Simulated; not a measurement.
CaS (Fm-3m) as a strained film

```xyz
2
Lattice="2.8479 2.8479 0.0000 -2.8479 2.8479 0.0000 0.0000 2.8479 2.8479" Properties=species:S:1:pos:R:3 pbc="T T T"
Ca    0.0000    0.0000    0.0000
S     0.0000    2.8479    0.0000
```

This cell was relaxed by PAW under r²SCAN. A film on a (001) substrate is mimicked by stretching x and y by ε∥; the length along z and the atoms then relax by PAW (default files of the program, cutoff 500 eV, stress met within about 0.05 GPa). Stress and levels come from r²SCAN, PAW on the program's default frozen-core files (fitted under PBE), scalar-relativistic; k mesh 8×8×8, fixed occupations, cutoff 500 eV. Conduction levels are in eV over the valence top, at fixed fractional wave vectors.

| ε∥ (%) | ε⊥ (%) | σ∥ (GPa, tension positive) | X ⊥ z | X ∥ z | Γ | L (oblique) | 2nd valence level at Γ | 3rd |
| --- | --- | --- | --- | --- | --- | --- | --- | --- |
| -2.0 | 0.724 | -3.46 | 2.707 | 2.723 | 4.504 | 5.832 | 0.000 | -0.029 |
| -1.0 | 0.356 | -1.62 | 2.756 | 2.764 | 4.586 | 5.808 | 0.000 | -0.012 |
| -0.5 | 0.148 | -0.79 | 2.778 | 2.782 | 4.625 | 5.794 | 0.000 | -0.006 |
| 0.0 | 0.000 | 0.00 | 2.801 | 2.801 | 4.661 | 5.779 | 0.000 | 0.000 |
| 0.5 | -0.154 | 0.74 | 2.818 | 2.814 | 4.644 | 5.757 | -0.005 | -0.005 |
| 1.0 | ? | ? | ? | ? | ? | ? | ? | ? |
| 2.0 | -0.684 | 2.67 | 2.870 | 2.850 | 4.594 | 5.694 | -0.014 | -0.014 |

The last two columns are counted from the highest valence level at Γ.

Problem. How does the film contract along z, and how stiff is it in the plane?

Solution. Quadratic fits through the 6 rows shown have slopes dε⊥/dε∥ = -0.349 and dσ∥/dε∥ = 153.0 GPa at zero strain. Elasticity asks −2C12/C11 = -0.351 and C11 + C12 − 2C12²/C11 = 151.9 GPa, from PAW constants C11 = 136.3, C12 = 23.9 GPa. At the level of the σ∥ column the films keep up to 0.04 GPa along z against the unstrained cell; this and the cubic term, which a quadratic fit over ±2 % leaves out, limit the agreement.

Problem. Which shear deformation potential b does the valence splitting give?

Solution. Without spin-orbit coupling the single level moves against the pair by 3b(ε⊥ − ε∥): -0.0055 eV at ε⊥ − ε∥ = 0.00648 and 0.0046 eV at -0.00654, so b = -0.26 eV.

Problem. And the uniaxial potential of the lowest valleys?

Solution. The valley along z moves against those in the plane by Ξu(ε⊥ − ε∥): from 0.0042 to -0.0045 eV between the two smallest strains, so Ξu = 0.67 eV.

Problem. Fill the row at ε∥ = 1.0 %.

Solution. The fits give ε⊥ = -0.346 % and σ∥ = 1.43 GPa. Computed: ε⊥ (%) = -0.347, σ∥ (GPa, tension positive) = 1.42, X ⊥ z = 2.835, X ∥ z = 2.826, Γ = 4.626, L (oblique) = 5.736, 2nd valence level at Γ = -0.009, 3rd = -0.009. The levels have a kink at zero strain, where another valence state takes the top, so one parabola doesn't fit them.

Problem. What is the slope of the gap under small compression and under small tension?

Solution. dE_g/dε∥ is 46 meV per % on the compressed side and 26 on the stretched side, so the gap falls under compression and rises under tension. The lowest conduction level lies at X ⊥ z under the strongest compression and at X ∥ z under the strongest tension.

Caveats: frozen-core PAW files fitted under PBE, their cores solved anew for the functional of the run; semilocal gaps are low, and the spacing of valleys can be off by tenths of an eV; levels are read at fixed fractional k, so an edge that moves off these points is missed.

Cost: 15 timed runs behind this (inputs of 2 atoms) needed 2.5 to 17 s of wall time each (median 6.9 s), on one thread of Intel Xeon Platinum 8488C (Sapphire Rapids). Among them: r2SCAN relaxation (7 runs), 6.9 to 10 s each; r2SCAN elastic-constant run, 17 s. Launch command: `dft run input.yaml --threads 1 --pin off --max-ram 3072MiB --backend cpu --events-out ev --progress --plain --runs-dir out`. The times give a sense of scale, and aren't a controlled comparison. The hosts were shared, and the program was a development build.
